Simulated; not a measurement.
## PH3O4: Electrostatic potentials at the O nuclei

Cell: a Materials Project structure (computed, not necessarily an observed phase), atoms as given.

Space group P2_1/c (No. 14); a = 5.8960, b = 4.9598, c = 11.1034 Å, β = 96.64°.

| site | Wyckoff | site symmetry | x | y | z |
| --- | --- | --- | --- | --- | --- |
| H1 | 4e | 1 | 0.2373 | 0.9548 | 0.0103 |
| H5 | 4e | 1 | 0.8583 | 0.4445 | 0.1734 |
| H9 | 4e | 1 | 0.4663 | 0.6030 | 0.1819 |
| P | 4e | 1 | 0.2036 | 0.2858 | 0.1406 |
| O17 | 4e | 1 | 0.2711 | 0.1480 | 0.0220 |
| O21 | 4e | 1 | 0.9378 | 0.3135 | 0.1197 |
| O25 | 4e | 1 | 0.2871 | 0.1330 | 0.2556 |
| O29 | 4e | 1 | 0.3063 | 0.5753 | 0.1366 |

One atom of each set is listed.

Method: Kohn–Sham DFT, PBE, plane waves and PAW, scalar-relativistic, 420 eV cutoff, Γ-centred 4×5×2 k-points, Fermi–Dirac smearing 0.02 eV.

The potential at a nucleus is that of all electrons and the other nuclei. A higher potential binds the core electrons more strongly, so differences between sites of one element are the initial-state part of core-level shifts.

Problem. Rank the O sites by the potential at the nucleus, lowest first, and give each against the lowest.
A. O25: 1 P at 1.52 Å; also 2 H at 1.54 Å
B. O17: 1 H at 0.98 Å, 1 P at 1.57 Å, angle 118°
C. O29: 1 H at 1.03 Å, 1 P at 1.56 Å, angle 117°
D. O21: 1 H at 1.03 Å, 1 P at 1.56 Å, angle 119°

Solution. A (0.00 V), C (0.78 V), D (0.88 V), B (1.04 V).

The largest force is 0.3 eV/Å, so the atoms aren't at the calculated equilibrium and relaxing them would move these values.

Time and hardware: the run behind this (32 atoms in its input) took 66 s (wall time) on one thread of Arm Neoverse V1. The command was `dft run input.yaml --threads 1 --pin off --max-ram 2560MiB --backend cpu --events-out ev --progress --plain --runs-dir out`. The host was shared with other jobs. The program was a development build.
